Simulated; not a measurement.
**AlH3O3: checking a database structure before trusting its electric field gradients**

The cell is a Materials Project structure (computed, not necessarily an observed phase), atoms as given.

```cif
data_AlH3O3
_symmetry_space_group_name_H-M 'P2_12_12_1'
_symmetry_Int_Tables_number 19
_cell_length_a 5.0780
_cell_length_b 5.1357
_cell_length_c 7.2506
_cell_angle_alpha 90.000
_cell_angle_beta 90.000
_cell_angle_gamma 90.000
loop_
_atom_site_label
_atom_site_type_symbol
_atom_site_symmetry_multiplicity
_atom_site_Wyckoff_symbol
_atom_site_fract_x
_atom_site_fract_y
_atom_site_fract_z
Al Al 4 a 0.2478 0.0000 0.4997
H5 H 4 a 0.0296 0.2049 0.7530
H6 H 4 a 0.0819 0.3328 0.2951
H7 H 4 a 0.2161 0.4610 0.0207
O17 O 4 a 0.0739 0.3200 0.4330
O18 O 4 a 0.0876 0.3237 0.0604
O19 O 4 a 0.1293 0.0380 0.7501
```

One atom of each set is listed.

Level of theory: DFT, PBE, plane waves and PAW, scalar-relativistic, 420 eV cutoff, Γ-centred 5×5×4 k-points, Fermi–Dirac smearing 0.02 eV.

(1) Do the atoms and the cell lie near the calculated equilibrium?

Results:

(1) Nearly. The largest force is 0.45 eV/Å, on atom 10 (H: 1 O at 1.00 Å; also 2 O at 1.89–2.33 Å), and the pressure is 0.6 GPa. Relaxing the atoms is still advisable, since electric field gradients respond to shifts of a few hundredths of an ångström.

Time and hardware: the run behind this (28 atoms in its input) needed 34 s on one thread of Intel Xeon Platinum 8488C (Sapphire Rapids). Launch command: `dft run input.yaml --threads 1 --pin off --max-ram 2560MiB --backend cpu --events-out ev --progress --plain --runs-dir out`. The host was shared, so the time is rough. The program was a development build.
